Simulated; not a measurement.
Input and command of a calculation (plane waves; scalar-relativistic PAW potentials unless the input names others):

```yaml
crystal:
  lattice:
    - [-2.0656598064, 2.0656598064, 7.0153716184]
    - [2.0656598064, -2.0656598064, 7.0153716184]
    - [2.0656598064, 2.0656598064, -7.0153716184]
  atoms:
    - { symbol: Rb, position: [0.6436570103, 0.6436570103, 0.0] }
    - { symbol: Rb, position: [0.3563429897, 0.3563429897, 0.0] }
    - { symbol: Mg, position: [0.0, 0.0, 0.0] }
    - { symbol: F, position: [0.0, 0.5, 0.5] }
    - { symbol: F, position: [0.5, 0.0, 0.5] }
    - { symbol: F, position: [0.8565397181, 0.8565397181, 0.0] }
    - { symbol: F, position: [0.1434602819, 0.1434602819, 0.0] }
basis:
  ecutwfc: 420
kpoints:
  mp_grid: { grid: [8, 8, 8] }
hamiltonian:
  xc: pbe
scf:
  occupations: { method: gaussian, width: 0.05 }
  max_iter: 75
output:
  forces: true
  eigenvalues: true
  stress: true
total_charge: 4
```

```bash
dft run input.yaml --threads 2 --pin off --max-ram 5120MiB --backend cpu --events-out ev --progress --plain --runs-dir out
```

Abridged log:
```
Pseudopotentials: kind: paw
Pseudopotential: Rb, paw, valence charge 9, recommended cutoff 420 eV (normal)
Pseudopotential: Mg, paw, valence charge 10, recommended cutoff 420 eV (normal)
Pseudopotential: F, paw, valence charge 7, recommended cutoff 420 eV (normal)
Functional definition: PBE
Crystal: 7 atoms, lattice volume = 119.737 Å³
Basis set: ecut = 420 eV, 2315 PW (Γ), FFT grids on a1+a3, a2+a3, a3, exchange–correlation on 60×60×108 points (8 copies of the dense FFT grid, shifted against one another)
Bands: 33, of which v1, the nominal top of the filled ones, is band 26 counted from 1 (25 counted from 0)
Symmetry: 16 space group operations
Space group: I4/mmm (ITA 139), of the structure as read, at distance tolerance 4.9e-5 Å
k-points: 59 of 512
Initial density: superposition of atomic densities (neutral atoms scaled as one to the charged cell's electrons: chi_scale 0, normalization atom), corrected by the library's trained network
Initial wavefunctions: pseudopotential atomic-orbital guess
Functional: x = pbe(κ = 0.804, μ = 0.21951497), c = pbe(β = 0.06672455)
SCF iter   1: F=—  HF=-11712.892002 eV  |F-HF|=—  |Δ(HF+E_count)|=         —  Δρ=1.96e-1  dr2=4.83e1  ethr=1.77e-3  ⟨swp⟩=7.0  Hψ=9143  notcnv=0  defer=26
SCF iter   2: F=—  HF=-11725.655449 eV  |F-HF|=—  |Δ(HF+E_count)|=    1.28e1  Δρ=3.04e-1  dr2=1.12e2  ethr=1.77e-3  ⟨swp⟩=6.9  Hψ=6639  notcnv=0  defer=63  recentre
SCF iter   3: F=—  HF=-11704.127527 eV  |F-HF|=—  |Δ(HF+E_count)|=    2.15e1  Δρ=9.81e-2  dr2=1.48e1  ethr=1.77e-3  ⟨swp⟩=4.5  Hψ=5908  notcnv=0  defer=119
SCF iter   4: F=—  HF=-11706.469657 eV  |F-HF|=—  |Δ(HF+E_count)|=    2.34e0  Δρ=1.83e-1  dr2=5.01e1  ethr=1.77e-3  ⟨swp⟩=4.7  Hψ=4664  notcnv=0  defer=59  recentre
SCF iter   5: F=—  HF=-11704.108205 eV  |F-HF|=—  |Δ(HF+E_count)|=    2.36e0  Δρ=1.54e-1  dr2=3.49e1  ethr=1.77e-3  ⟨swp⟩=3.0  Hψ=2791  notcnv=0  defer=61
SCF iter   6: F=—  HF=-11703.255430 eV  |F-HF|=—  |Δ(HF+E_count)|=   8.53e-1  Δρ=1.10e-1  dr2=1.64e1  ethr=1.77e-3  ⟨swp⟩=2.4  Hψ=2743  notcnv=0  defer=59
SCF iter   7: F=—  HF=-11703.805912 eV  |F-HF|=—  |Δ(HF+E_count)|=   5.50e-1  Δρ=1.13e-1  dr2=1.84e1  ethr=1.77e-3  ⟨swp⟩=3.5  Hψ=2986  notcnv=0  defer=59
SCF iter   8: F=—  HF=-11703.478909 eV  |F-HF|=—  |Δ(HF+E_count)|=   3.27e-1  Δρ=9.47e-2  dr2=1.39e1  ethr=1.77e-3  ⟨swp⟩=2.0  Hψ=2630  notcnv=0  defer=59
   ...
SCF iter  15: F=—  HF=-11703.021118 eV  |F-HF|=—  |Δ(HF+E_count)|=   6.05e-3  Δρ=5.90e-3  dr2=5.05e-2  ethr=5.51e-4  ⟨swp⟩=1.0  Hψ=1888  notcnv=0  defer=59
SCF iter  16: F=—  HF=-11703.020555 eV  |F-HF|=—  |Δ(HF+E_count)|=   5.63e-4  Δρ=2.16e-4  dr2=3.89e-5  ethr=9.71e-5  ⟨swp⟩=1.0  Hψ=1888  notcnv=0  defer=59
SCF iter  17: F=—  HF=-11703.020457 eV  |F-HF|=—  |Δ(HF+E_count)|=   9.77e-5  Δρ=3.32e-4  dr2=1.69e-4  ethr=7.48e-8  ⟨swp⟩=2.0  Hψ=3113  notcnv=0  defer=59
SCF iter  18: F=—  HF=-11703.020455 eV  |F-HF|=—  |Δ(HF+E_count)|=   1.90e-6  Δρ=8.90e-5  dr2=1.07e-5  ethr=7.48e-8  ⟨swp⟩=1.0  Hψ=1889  notcnv=0  defer=59
SCF iter  19: F=—  HF=-11703.020455 eV  |F-HF|=—  |Δ(HF+E_count)|=   1.07e-7  Δρ=1.03e-4  dr2=1.43e-5  ethr=2.05e-8  ⟨swp⟩=1.0  Hψ=1889  notcnv=0  defer=59
SCF iter  20: F=—  HF=-11703.020455 eV  |F-HF|=—  |Δ(HF+E_count)|=   1.26e-7  Δρ=5.93e-5  dr2=4.74e-6  ethr=2.05e-8  ⟨swp⟩=1.0  Hψ=1890  notcnv=0  defer=59
SCF iter  21: F=—  HF=-11703.020455 eV  |F-HF|=—  |Δ(HF+E_count)|=   6.23e-8  Δρ=1.20e-5  dr2=2.01e-7  ethr=9.11e-9  ⟨swp⟩=1.0  Hψ=1889  notcnv=0  defer=59
SCF iter  22: F=-11703.020455 eV  HF=-11703.020455 eV  |F-HF|=2.63e-9  |Δ(HF+E_count)|=   2.46e-9  Δρ=1.48e-6  dr2=2.88e-9  ethr=1.92e-10  ⟨swp⟩=11.1  Hψ=8116  notcnv=0
SCF 1 converged in 22 iterations: F = -11703.020455 eV  dr2 = 2.88e-9
SCF converged after 22 iterations
Free energy (F): -11703.020455 eV
Harris-Foulkes:  -11703.020455 eV  (|F-HF|=2.63e-9)
Internal energy: -11702.986910 eV  (E = F + TS)
E sigma→0 (E₀):  -11703.003683 eV
Entropy (-TS):   -0.033545 eV (-4.792 meV/atom)
Fermi energy:    -1.654911 eV
--- Forces (eV/Å), atoms counted from 1 ---
  atom   1  Rb     0.00000000     0.00000000     1.16731057
  atom   2  Rb     0.00000000     0.00000000    -1.16731057
  atom   3  Mg     0.00000000     0.00000000     0.00000000
  atom   4  F      0.00000000     0.00000000     0.00000000
  atom   5  F      0.00000000     0.00000000     0.00000000
  atom   6  F      0.00000000     0.00000000    -0.66925905
  atom   7  F      0.00000000     0.00000000     0.66925905
--- Stress (GPa, compression-positive) ---
       19.800670       0.000000       0.000000
        0.000000      19.800670       0.000000
        0.000000       0.000000      22.770826
  P = ⅓ Tr σ = 20.7907 GPa (207.907 kbar)
```

Task: What should be changed?

Result: The fault is a net charge on a solid that should be neutral, 4 electrons a cell too few, offset by a uniform background, so that energy and pressure hang on that convention (total_charge: not typed → 4, the first being the value of the sound run). Setting it back cures it. The run converged all the same, with a total energy on another zero, pressure 20.79 GPa (with the neutralising background of the charged cell), largest force 1.167 eV/Å, no gap on the mesh, so convergence alone doesn't show that an input is right. A reference run from the same start on usual settings converged with pressure 0.44 GPa, largest force 0.235 eV/Å, gap on the mesh 6.24 eV.

Time: 14 s on 2 threads of Arm Neoverse V2 (shared host), peak memory 0.46 GiB.